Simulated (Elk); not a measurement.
# Ti L2,3-edge absorption of TiRh3

```
Ti Rh
1.0
     3.82200    0.00000    0.00000
     0.00000    3.82200    0.00000
     0.00000    0.00000    3.82200
Ti Rh
1 3
Direct
  0.00000 0.00000 0.00000
  0.00000 0.50000 0.50000
  0.50000 0.00000 0.50000
  0.50000 0.50000 0.00000
```

Atom numbers follow the list: Ti1, Rh2, Rh3, Rh4.

The cell comes from COD entry 1537861, which wasn't checked; take it as a given geometry.

Spin polarisation is left out, and whether a magnetic state lies lower isn't shown here.

All numbers below come from DFT, PBE, all-electron APW+lo, Dirac cores, scalar-relativistic bands with second-variational spin-orbit coupling in Elk 11.2.3 with local patches.

The runs use a Γ-centred 8×8×8 k mesh, Fermi–Dirac smearing of 0.272 eV, R·Kmax = 8 on the mean sphere radius, lmax = 10, no spin polarisation; no run of a second program bears this one out, and levels, gaps and moments can depend on Elk's basis and start; second-variational spin–orbit splittings of p shells run somewhat low.

The Ti 2p shell is put among the bands by a local orbital, and Im ε is summed over dipole transitions between independent particles: no core hole and no many-body shifts, Lorentzian width 0.27 eV, then smoothed by a Gaussian of σ = 0.45 eV. The mean is that of the xx, yy and zz components. Energies count from the threshold (the core level to the lowest empty state), 437 eV on the Kohn–Sham scale; measured edges lie higher. Transitions from the deeper spin–orbit partner start 5.7 eV higher, and overlap the range shown. Heights depend on the basis, and the smearing of the occupations adds weight just under the threshold. Peak positions grow less certain, by 1 to 2 eV, past some 12 eV over an onset, and fine ripples come from the finite k mesh.

(1) Where do the distinct peaks (prominence of 5 units or more within the range shown) of the orientation-averaged spectrum lie (height, with the largest as 100)?

(2) Tabulate the spectrum, scaled to 100 at the maximum of the mean.

Results:

(1) 1.9 eV (100), 7.7 eV (54).

(2) 
| E − threshold (eV) | mean |
| --- | --- |
| -1.4 | 3 |
| -0.5 | 7 |
| 0.3 | 17 |
| 1.1 | 57 |
| 1.9 | 100 |
| 2.8 | 64 |
| 3.6 | 28 |
| 4.4 | 20 |
| 5.2 | 20 |
| 6.1 | 20 |
| 6.9 | 38 |
| 7.7 | 54 |
| 8.5 | 39 |
| 9.3 | 23 |
| 10.2 | 17 |
| 11.0 | 15 |
| 11.8 | 14 |
| 12.6 | 14 |
| 13.5 | 14 |
| 14.3 | 14 |
| 15.1 | 14 |
| 15.9 | 14 |
| 16.8 | 13 |
| 17.6 | 13 |

Timing: the Elk run behind this (4 atoms in its input) took 22 min (wall time) on one thread (processor not recorded). Launch command: `OMP_NUM_THREADS=1 elk`.
